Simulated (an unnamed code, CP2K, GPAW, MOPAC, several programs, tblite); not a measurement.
What each method gives for RbOH (P2_1/m)

RbOH (P2_1/m) from a database of computed structures, relaxed with r2SCAN in the unnamed code, was computed with several methods. Space group P2_1/m (No. 11), monoclinic; conventional cell a = 4.156 Å, b = 4.180 Å, c = 5.966 Å, β = 103.6°, 16.79 Å³ an atom. Rb has 6 O at 2.79–3.30 Å and 1 H at 2.79 Å; H has 1 O at 0.96 Å and 1 Rb at 2.79 Å; O has 1 H at 0.96 Å and 6 Rb at 2.79–3.30 Å. Calculated for a static, non-magnetic cell.

```
Rb H O
1.0
     4.15638    0.00000    0.01568
     0.00000    4.18015    0.00000
    -1.42689    0.00000    5.79279
Rb H O
2 2 2
Direct
  0.17468 0.25000 0.28763
  0.82532 0.75000 0.71237
  0.47628 0.25000 0.91677
  0.52372 0.75000 0.08323
  0.32295 0.25000 0.76817
  0.67705 0.75000 0.23183
```

Gaps and times are for a single point on this cell; volume and bulk modulus come from each method's own relaxation or energy curve at fixed shape, which is too stiff where a cell has free coordinates or axes. Times are rough, from shared hosts (Arm Neoverse V1), and each method has its own mesh and cell size. A double dagger marks a value from a curve with shape and coordinates held. GFN1-xTB (tblite): levels, charges or heat of formation failed a check of plausibility, so no values are given. PM6 (MOPAC), PM7 (MOPAC), GFN1-xTB (tblite) treat a cluster of cells at its zone centre, which samples few k points: where these miss a band edge, the gap comes out too large for that reason alone. Gaps from k meshes are read at a limited set of points (mesh, symmetry points, PBE's band edges), so each method's own least gap may be somewhat smaller. xTB and the PM methods were fitted mostly to molecules, and can miss a solid's gap by electronvolts. Minimal bases can be far off for gaps. GLLB-SC's gap includes the derivative discontinuity. d marks a direct gap, i an indirect one (no mark: not told apart), a dash a value that wasn't computed or didn't pass its checks.

```tsv
method	kind	gap (eV)	own volume (Å³/atom)	bulk modulus (GPa)	atoms computed	processor time
light PBE (260 eV, its own mesh)	light plane-wave	3.25 i	–	–	6	1.3 s
PM6 (MOPAC)	semi-empirical	11.00	–	–	72	–
GFN1-xTB (tblite)	tight binding	–	–	–	72	–
PM7 (MOPAC)	semi-empirical	2.59	–	–	72	–
PBE	semilocal	3.32 i	18.38	34‡	6	9 s
r2SCAN	semilocal	3.91 i	16.79	42‡	6	24 s
PBE/SZV (CP2K)	small basis	1.58 i	–	–	6	–
GLLB-SC (GPAW)	model potential	7.41	–	–	6	–
PBE/DZVP (CP2K)	small basis	3.24 i	17.66‡	37‡	6	–
```

Against r2SCAN (3.91 eV) the nearest gap at the points sampled is that of PBE (-0.59 eV) and the farthest that of PM6 (MOPAC) (+7.09 eV). r2SCAN is only a yardstick of convenience: semilocal gaps usually lie below measured ones, which GLLB-SC and hybrids aim to mend.

Volumes against r2SCAN's: PBE +9.5 %.

Runs without a result: GFN2-xTB (tblite) (single point).

Spin-orbit coupling is left out.
